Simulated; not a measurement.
Input file:

```yaml
crystal:
  lattice:
    - [3.9699961708, 0.0, 0.0]
    - [0.0, 3.9699961708, 0.0]
    - [0.0, 0.0, 3.9699961708]
  atoms:
    - { symbol: Mg, position: [0.0, 0.0, 0.0] }
    - { symbol: Pd, position: [0.0, 0.5, 0.5] }
    - { symbol: Pd, position: [0.5, 0.5, 0.0] }
    - { symbol: Pd, position: [0.5, 0.0, 0.5] }
basis:
  ecutwfc: 420
kpoints:
  mp_grid: { grid: [10, 10, 10] }
hamiltonian:
  xc: lda
scf:
  occupations: { method: gaussian, width: 0.1 }
output:
  forces: true
  stress: true
  eigenvalues: true
relax:
  adjacent_minimum: "off"
  f_tol: 0.005
  max_steps: 50
  cell: { stress_tol: 0.05 }
```

Run as
```bash
dft run input.yaml --threads 1 --pin off --max-ram 2560MiB --backend cpu --events-out ev --progress --plain --runs-dir out
```

Computed with DFT LDA, scalar-relativistic, plane waves, PAW.

Part of what the program printed, abridged:

```
Pseudopotentials: kind: paw
Pseudopotential: Mg, paw, valence charge 10, recommended cutoff 420 eV (normal)
Pseudopotential: Pd, paw, valence charge 18, recommended cutoff 420 eV (normal)
Functional definition: SPW92
Crystal: 4 atoms, lattice volume = 62.571 Å³
Basis set: ecut = 420 eV, 1237 PW (Γ)
Bands: 39, of which v1, the nominal top of the filled ones, is band 32 counted from 1 (31 counted from 0)
Symmetry: 48 space group operations
Space group: Pm-3m (ITA 221), of the structure as read, at distance tolerance 4.0e-5 Å
k-points: 56 of 1000
Initial density: superposition of atomic densities (neutral atoms: chi_scale 0, normalization atom), corrected by the library's trained network
Initial wavefunctions: pseudopotential atomic-orbital guess
Functional: x = slater, c = lda
SCF iter   1: F=—  HF=-22437.118825 eV  |F-HF|=—  |Δ(HF+E_count)|=         —  Δρ=1.31e-2  dr2=8.83e-2  ethr=1.77e-3  ⟨swp⟩=5.6  Hψ=8389  notcnv=0  defer=15
SCF iter   2: F=—  HF=-22437.100048 eV  |F-HF|=—  |Δ(HF+E_count)|=   1.88e-2  Δρ=5.53e-3  dr2=1.49e-2  ethr=1.38e-4  ⟨swp⟩=1.0  Hψ=2632  notcnv=0  defer=27
SCF iter   3: F=—  HF=-22437.096350 eV  |F-HF|=—  |Δ(HF+E_count)|=   3.70e-3  Δρ=1.08e-3  dr2=6.63e-4  ethr=2.33e-5  ⟨swp⟩=2.3  Hψ=2814  notcnv=0  defer=27
SCF iter   4: F=—  HF=-22437.096179 eV  |F-HF|=—  |Δ(HF+E_count)|=   1.71e-4  Δρ=2.46e-4  dr2=6.67e-5  ethr=1.04e-6  ⟨swp⟩=2.0  Hψ=2488  notcnv=0  defer=27
SCF iter   5: F=—  HF=-22437.096156 eV  |F-HF|=—  |Δ(HF+E_count)|=   2.23e-5  Δρ=8.33e-5  dr2=4.90e-6  ethr=1.04e-7  ⟨swp⟩=2.1  Hψ=2961  notcnv=0  defer=27
SCF iter   6: F=—  HF=-22437.096155 eV  |F-HF|=—  |Δ(HF+E_count)|=   1.53e-6  Δρ=1.87e-5  dr2=2.02e-7  ethr=7.65e-9  ⟨swp⟩=2.0  Hψ=2899  notcnv=0  defer=27
SCF iter   7: F=-22437.096155 eV  HF=-22437.096155 eV  |F-HF|=6.97e-9  |Δ(HF+E_count)|=   4.89e-8  Δρ=4.40e-6  dr2=8.62e-9  ethr=1.56e-10  ⟨swp⟩=7.6  Hψ=8281  notcnv=0
SCF 1 converged in 7 iterations: F = -22437.096155 eV  dr2 = 8.62e-9
relax step   1: F+E_penalty+E_count = -22437.09615479 eV  Δ(F+E_penalty+E_count) = +0.000e0 eV  max|allowed force component| = 4.687e-29 eV/Å  Δτ_max = 0.0000 Å  P = -11.081 GPa  Ω = 62.571 Å³  (7 SCF iters, dr2 threshold 1.00e-7 eV, accepted)
Crystal: 4 atoms, lattice volume = 54.195 Å³
Basis set: ecut = 420 eV, 1021 PW (Γ)
Initial density: handed on by an earlier stage of this run
Initial wavefunctions: those handed on with the density
SCF iter   1: F=—  HF=-22437.318064 eV  |F-HF|=—  |Δ(HF+E_count)|=         —  Δρ=2.93e-2  dr2=6.75e-1  ethr=1.04e-3  ⟨swp⟩=1.2  Hψ=9717  notcnv=0
SCF iter   2: F=—  HF=-22437.209182 eV  |F-HF|=—  |Δ(HF+E_count)|=   1.09e-1  Δρ=1.46e-2  dr2=2.02e-1  ethr=1.04e-3  ⟨swp⟩=2.0  Hψ=2554  notcnv=0
SCF iter   3: F=—  HF=-22437.160948 eV  |F-HF|=—  |Δ(HF+E_count)|=   4.82e-2  Δρ=3.66e-3  dr2=1.82e-2  ethr=3.15e-4  ⟨swp⟩=2.0  Hψ=2728  notcnv=0  defer=55
SCF iter   4: F=—  HF=-22437.154731 eV  |F-HF|=—  |Δ(HF+E_count)|=   6.22e-3  Δρ=1.22e-3  dr2=1.11e-3  ethr=2.85e-5  ⟨swp⟩=1.8  Hψ=2965  notcnv=0  defer=69
SCF iter   5: F=—  HF=-22437.154270 eV  |F-HF|=—  |Δ(HF+E_count)|=   4.61e-4  Δρ=2.96e-4  dr2=4.70e-5  ethr=1.73e-6  ⟨swp⟩=2.0  Hψ=3559  notcnv=0  defer=69
SCF iter   6: F=—  HF=-22437.154250 eV  |F-HF|=—  |Δ(HF+E_count)|=   1.96e-5  Δρ=8.26e-5  dr2=2.12e-6  ethr=7.34e-8  ⟨swp⟩=2.0  Hψ=3519  notcnv=0  defer=69
SCF iter   7: F=-22437.154249 eV  HF=-22437.154249 eV  |F-HF|=1.53e-7  |Δ(HF+E_count)|=   8.48e-7  Δρ=2.57e-5  dr2=3.29e-7  ethr=6.25e-10  ⟨swp⟩=8.2  Hψ=9667  notcnv=0
SCF 2 converged in 7 iterations: F = -22437.154249 eV  dr2 = 3.29e-7
relax step   2: F+E_penalty+E_count = -22437.15424905 eV  Δ(F+E_penalty+E_count) = -5.809e-2 eV  max|allowed force component| = 3.655e-29 eV/Å  Δτ_max = 0.0000 Å  P = +12.311 GPa  Ω = 54.195 Å³  energy of the carried Pulay correction = +1.309e-3 eV  (7 SCF iters, dr2 threshold 4.00e-7 eV, accepted)
Crystal: 4 atoms, lattice volume = 58.303 Å³
Basis set: ecut = 420 eV, 1141 PW (Γ)
SCF iter   1: F=—  HF=-22437.324264 eV  |F-HF|=—  |Δ(HF+E_count)|=         —  Δρ=1.45e-2  dr2=1.92e-1  ethr=3.00e-4  ⟨swp⟩=1.2  Hψ=10896  notcnv=0
SCF iter   2: F=—  HF=-22437.293230 eV  |F-HF|=—  |Δ(HF+E_count)|=   3.10e-2  Δρ=7.44e-3  dr2=5.97e-2  ethr=3.00e-4  ⟨swp⟩=1.8  Hψ=2293  notcnv=0
SCF iter   3: F=—  HF=-22437.278600 eV  |F-HF|=—  |Δ(HF+E_count)|=   1.46e-2  Δρ=1.86e-3  dr2=5.45e-3  ethr=9.32e-5  ⟨swp⟩=1.6  Hψ=2408  notcnv=0
SCF iter   4: F=—  HF=-22437.276736 eV  |F-HF|=—  |Δ(HF+E_count)|=   1.86e-3  Δρ=6.80e-4  dr2=3.94e-4  ethr=8.52e-6  ⟨swp⟩=2.0  Hψ=2751  notcnv=0
SCF iter   5: F=—  HF=-22437.276569 eV  |F-HF|=—  |Δ(HF+E_count)|=   1.67e-4  Δρ=2.03e-4  dr2=2.66e-5  ethr=6.16e-7  ⟨swp⟩=2.1  Hψ=3576  notcnv=0
SCF iter   6: F=—  HF=-22437.276555 eV  |F-HF|=—  |Δ(HF+E_count)|=   1.44e-5  Δρ=6.33e-5  dr2=1.51e-6  ethr=4.16e-8  ⟨swp⟩=2.0  Hψ=3592  notcnv=0
SCF iter   7: F=-22437.276554 eV  HF=-22437.276554 eV  |F-HF|=8.46e-8  |Δ(HF+E_count)|=   3.08e-7  Δρ=1.77e-5  dr2=1.83e-7  ethr=6.25e-10  ⟨swp⟩=6.4  Hψ=8666  notcnv=0
SCF 3 converged in 7 iterations: F = -22437.276554 eV  dr2 = 1.83e-7
relax step   3: F+E_penalty+E_count = -22437.27655433 eV  Δ(F+E_penalty+E_count) = -1.223e-1 eV  max|allowed force component| = 7.790e-30 eV/Å  Δτ_max = 0.0000 Å  P = -1.710 GPa  Ω = 58.303 Å³  energy of the carried Pulay correction = +6.445e-4 eV  (7 SCF iters, dr2 threshold 4.00e-7 eV, accepted)
Crystal: 4 atoms, lattice volume = 57.713 Å³
SCF iter   1: F=—  HF=-22437.280860 eV  |F-HF|=—  |Δ(HF+E_count)|=         —  Δρ=2.16e-3  dr2=4.07e-3  ethr=5.65e-6  ⟨swp⟩=2.6  Hψ=8985  notcnv=0
SCF iter   2: F=—  HF=-22437.280240 eV  |F-HF|=—  |Δ(HF+E_count)|=   6.20e-4  Δρ=1.05e-3  dr2=1.18e-3  ethr=5.65e-6  ⟨swp⟩=1.0  Hψ=2184  notcnv=0
SCF iter   3: F=—  HF=-22437.279960 eV  |F-HF|=—  |Δ(HF+E_count)|=   2.80e-4  Δρ=2.85e-4  dr2=1.25e-4  ethr=1.84e-6  ⟨swp⟩=1.1  Hψ=2189  notcnv=0
SCF iter   4: F=—  HF=-22437.279922 eV  |F-HF|=—  |Δ(HF+E_count)|=   3.80e-5  Δρ=1.04e-4  dr2=8.30e-6  ethr=1.96e-7  ⟨swp⟩=2.2  Hψ=2735  notcnv=0
SCF iter   5: F=—  HF=-22437.279918 eV  |F-HF|=—  |Δ(HF+E_count)|=   3.65e-6  Δρ=3.27e-5  dr2=6.04e-7  ethr=1.30e-8  ⟨swp⟩=2.1  Hψ=3507  notcnv=0
SCF iter   6: F=-22437.279918 eV  HF=-22437.279918 eV  |F-HF|=9.91e-9  |Δ(HF+E_count)|=   3.60e-7  Δρ=1.03e-5  dr2=4.04e-8  ethr=6.25e-10  ⟨swp⟩=5.6  Hψ=8590  notcnv=0
SCF 4 converged in 6 iterations: F = -22437.279918 eV  dr2 = 4.04e-8
relax step   4: F+E_penalty+E_count = -22437.27991800 eV  Δ(F+E_penalty+E_count) = -3.364e-3 eV  max|allowed force component| = 8.447e-30 eV/Å  Δτ_max = 0.0000 Å  P = -0.050 GPa  Ω = 57.713 Å³  energy of the carried Pulay correction = +7.372e-4 eV  (6 SCF iters, dr2 threshold 4.00e-7 eV, accepted)
Crystal: 4 atoms, lattice volume = 57.696 Å³
SCF iter   1: F=—  HF=-22437.279924 eV  |F-HF|=—  |Δ(HF+E_count)|=         —  Δρ=6.43e-5  dr2=3.51e-6  ethr=4.66e-9  ⟨swp⟩=2.5  Hψ=8696  notcnv=0
SCF iter   2: F=—  HF=-22437.279924 eV  |F-HF|=—  |Δ(HF+E_count)|=   5.40e-7  Δρ=3.02e-5  dr2=9.81e-7  ethr=4.66e-9  ⟨swp⟩=1.0  Hψ=2184  notcnv=0
SCF iter   3: F=—  HF=-22437.279923 eV  |F-HF|=—  |Δ(HF+E_count)|=   2.36e-7  Δρ=8.77e-6  dr2=1.22e-7  ethr=1.53e-9  ⟨swp⟩=1.1  Hψ=2190  notcnv=0
SCF iter   4: F=—  HF=-22437.279923 eV  |F-HF|=—  |Δ(HF+E_count)|=   4.44e-8  Δρ=3.22e-6  dr2=7.16e-9  ethr=1.91e-10  ⟨swp⟩=2.1  Hψ=2745  notcnv=0
SCF iter   5: F=-22437.279923 eV  HF=-22437.279923 eV  |F-HF|=3.49e-10  |Δ(HF+E_count)|=   3.22e-9  Δρ=8.24e-7  dr2=3.06e-10  ethr=1.12e-11  ⟨swp⟩=2.0  Hψ=3614  notcnv=0
SCF iter   6: F=-22437.279923 eV  HF=-22437.279923 eV  |F-HF|=0.00e0  |Δ(HF+E_count)|=  2.11e-10  Δρ=2.44e-7  dr2=1.78e-11  ethr=1.00e-12  ⟨swp⟩=1.9  Hψ=6197  notcnv=0
SCF 5 converged in 6 iterations: F = -22437.279923 eV  dr2 = 1.78e-11
relax step   5: F+E_penalty+E_count = -22437.27992341 eV  Δ(F+E_penalty+E_count) = -5.411e-6 eV  max|allowed force component| = 7.856e-30 eV/Å  Δτ_max = 0.0000 Å  P = -0.001 GPa  Ω = 57.696 Å³  energy of the carried Pulay correction = +7.399e-4 eV  (6 SCF iters, dr2 threshold 6.30e-9 eV, accepted)
Initial wavefunctions: pseudopotential atomic-orbital guess (no wavefunctions were taken with the density)
SCF iter   1: F=—  HF=-22437.279083 eV  |F-HF|=—  |Δ(HF+E_count)|=         —  Δρ=8.11e-5  dr2=5.80e-7  ethr=1.08e-8  ⟨swp⟩=3.3  Hψ=14082  notcnv=0
SCF iter   2: F=—  HF=-22437.279083 eV  |F-HF|=—  |Δ(HF+E_count)|=   5.06e-7  Δρ=4.11e-5  dr2=1.43e-7  ethr=9.06e-10  ⟨swp⟩=2.0  Hψ=3682  notcnv=0
SCF iter   3: F=—  HF=-22437.279083 eV  |F-HF|=—  |Δ(HF+E_count)|=   1.54e-8  Δρ=6.41e-6  dr2=5.54e-9  ethr=2.23e-10  ⟨swp⟩=2.0  Hψ=3969  notcnv=0
SCF iter   4: F=—  HF=-22437.279083 eV  |F-HF|=—  |Δ(HF+E_count)|=  9.09e-10  Δρ=5.26e-7  dr2=4.62e-11  ethr=8.66e-12  ⟨swp⟩=1.7  Hψ=2499  notcnv=0
SCF iter   5: F=-22437.279083 eV  HF=-22437.279083 eV  |F-HF|=7.28e-12  |Δ(HF+E_count)|=  2.18e-11  Δρ=8.16e-8  dr2=4.99e-12  ethr=1.00e-12  ⟨swp⟩=1.0  Hψ=2184  notcnv=0
SCF iter   6: F=-22437.279083 eV  HF=-22437.279083 eV  |F-HF|=3.64e-12  |Δ(HF+E_count)|=  7.28e-12  Δρ=4.36e-8  dr2=2.07e-12  ethr=1.00e-12  ⟨swp⟩=1.0  Hψ=2184  notcnv=0
SCF iter   7: F=-22437.279083 eV  HF=-22437.279083 eV  |F-HF|=7.28e-12  |Δ(HF+E_count)|=    0.00e0  Δρ=1.51e-8  dr2=1.17e-13  ethr=1.00e-12  ⟨swp⟩=1.0  Hψ=2184  notcnv=0
SCF iter   8: F=-22437.279083 eV  HF=-22437.279083 eV  |F-HF|=0.00e0  |Δ(HF+E_count)|=    0.00e0  Δρ=4.77e-9  dr2=7.64e-15  ethr=1.00e-12  ⟨swp⟩=1.0  Hψ=2184  notcnv=0
SCF iter   9: F=-22437.279083 eV  HF=-22437.279083 eV  |F-HF|=0.00e0  |Δ(HF+E_count)|=    0.00e0  Δρ=1.52e-9  dr2=4.74e-16  ethr=1.00e-12  ⟨swp⟩=2.0  Hψ=4760  notcnv=0
SCF 6 converged in 9 iterations: F = -22437.279083 eV  dr2 = 4.74e-16
SCF converged after 9 iterations
Free energy (F): -22437.279083 eV
Harris-Foulkes:  -22437.279083 eV  (|F-HF|=0.00e0)
Internal energy: -22437.259302 eV  (E = F + TS)
E sigma→0 (E₀):  -22437.269193 eV
Entropy (-TS):   -0.019781 eV (-4.945 meV/atom)
Fermi energy:    17.342744 eV
--- Per-component energies (eV) ---
  E_band       = -775.400561
  E_kinetic    = 1625.180108
  E_local      = -6944.089190  (includes V_loc(G=0)·N_el)
  E_nonlocal   = 763.939004
  E_hartree    = 2740.478744
  E_xc         = -535.375307
  E_vxc        = -676.070010  (∫ρ·V_xc dr)
  E_paw        = -11140.110293  (= ΣΔE_a)
  E_vpaw       = -1025.318576  (= ΣTr[D̂ρ^β])
  E_aug_tail   = 0.000614  (compensation charges beyond the density's cutoff)
  E_ewald      = -8949.475663
  E_core_change = 2.192681  (= ΣΔE_core)
  E_smearing   = -0.019781  (= −TS)
--- Forces (eV/Å), atoms counted from 1 ---
  atom   1  Mg     0.00000000     0.00000000     0.00000000
  atom   2  Pd     0.00000000     0.00000000     0.00000000
  atom   3  Pd     0.00000000     0.00000000     0.00000000
  atom   4  Pd     0.00000000     0.00000000     0.00000000
--- Stress (GPa, compression-positive) ---
        0.009827       0.000000       0.000000
        0.000000       0.009827       0.000000
        0.000000       0.000000       0.009827
  P = ⅓ Tr σ = 0.0098 GPa (0.098 kbar)
--- Band table (eV; the first three rows and the last of 56) ---
  k-point 0: bands = ["-66.6392", "-66.5776", "-66.5776", "-56.6392", "-32.5598", "-32.5598", "-32.5598", "-32.3812", "-32.3812", "-32.3812", "-32.2517", "-32.2517", "-32.2517", "-24.0723", "-24.0723", "-24.0723", "9.7281", "11.7146", "12.6720", "12.6720", "12.6720", "12.7833", "12.7833", "15.4162", "15.4162", "15.4162", "16.5814", "16.5814", "17.2771", "17.6693", "17.6693", "17.6693", "19.8734", "19.8734", "19.8734", "25.7618", "25.7618", "27.3339", "29.2088"]
  k-point 1: bands = ["-66.6378", "-66.5789", "-66.5776", "-56.6392", "-32.5555", "-32.5555", "-32.5528", "-32.3824", "-32.3824", "-32.3815", "-32.2595", "-32.2549", "-32.2549", "-24.0727", "-24.0724", "-24.0724", "9.8466", "11.7881", "12.7026", "12.7289", "12.7289", "12.7887", "12.8725", "15.3708", "15.3752", "15.3752", "16.4875", "16.5836", "17.1969", "17.3531", "17.3531", "17.6695", "19.3377", "20.2677", "20.2677", "25.7425", "26.0363", "27.6124", "29.1138"]
  k-point 2: bands = ["-66.6340", "-66.5827", "-66.5776", "-56.6392", "-32.5435", "-32.5435", "-32.5325", "-32.3861", "-32.3861", "-32.3824", "-32.2819", "-32.2633", "-32.2633", "-24.0736", "-24.0726", "-24.0726", "10.1928", "11.9954", "12.7878", "12.7939", "12.8959", "12.8959", "13.1284", "15.2472", "15.2565", "15.2565", "16.2231", "16.5805", "16.7446", "16.7446", "16.9719", "17.6700", "18.1699", "21.1245", "21.1245", "25.6856", "26.1573", "28.4449", "28.4449"]
  k-point 55: bands = ["-66.5979", "-66.5979", "-66.5979", "-56.6391", "-32.6454", "-32.5393", "-32.5393", "-32.5393", "-32.2761", "-32.2761", "-32.2761", "-32.2561", "-32.2561", "-24.0733", "-24.0733", "-24.0733", "11.6983", "12.4939", "12.4939", "12.4939", "14.2781", "14.2781", "14.2781", "15.4655", "15.4655", "15.4655", "15.9106", "15.9106", "17.3229", "17.3229", "17.3229", "17.4038", "17.4038", "17.4038", "18.2125", "22.9900", "22.9900", "22.9900", "23.8735"]
--- Relaxed structure (5 steps of the walk, 5 accepted, 1 SCFs on fresh bases) ---
  F+E_penalty+E_count = -22437.27908309 eV   max|allowed force component| = 1.936e-29 eV/Å   (the final SCF, on the basis selected at the relaxed cell)
  cell:  # Å, volume = 57.6959 Å³
    - [3.86410015, 0.0, 0.0]
    - [0.0, 3.86410015, 0.0]
    - [0.0, 0.0, 3.86410015]
  atoms:
    - { symbol: Mg, position: [0.0, 0.0, 0.0] }
    - { symbol: Pd, position: [0.0, 0.5, 0.5] }
    - { symbol: Pd, position: [0.5, 0.5, 0.0] }
    - { symbol: Pd, position: [0.5, 0.0, 0.5] }
```

The relaxation met its thresholds.

Cost: the LDA cell relaxation behind this (4 atoms in its input) took 15 s (wall time) on one thread (processor not recorded). The program was a development build.
